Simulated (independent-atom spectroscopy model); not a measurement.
## Microprobe k-ratios of SbI₃Cl₈

Material: SbI₃Cl₈, density 3.477 g/cm³ (from a cell in the Crystallography Open Database). k-ratios are calculated against notional pure-element standards by Monte Carlo with 8000 tracks; absorption is included, secondary fluorescence is not, and H to Be give no line.

Input settings:

```yaml
task: "epma"
elements: ["Sb", "I", "Cl"]
counts: [1, 3, 8]
density: 3.477   # g/cm^3
beam_energy: 10.0   # keV
take_off_angle: 52.5   # deg
```

Beam 10 keV at normal incidence, take-off angle 52.5°.

| line | mass share (%) | k-ratio | k / mass fraction | escaping fraction | mean depth (nm) |
| --- | --- | --- | --- | --- | --- |
| Sb Lα | 15.5 | 0.136 | 0.88 | 0.94 | 210 |
| I Lα | 48.4 | 0.425 | 0.88 | 0.96 | 200 |
| Cl Kα | 36.1 | 0.403 | 1.12 | 0.93 | 230 |

Run: 0.43 s of CPU time on 1 thread of Intel(R) Xeon(R) Processor @ 2.60GHz (shared host), peak memory 0.87 GiB. The time includes the standards where they had not yet been cached.
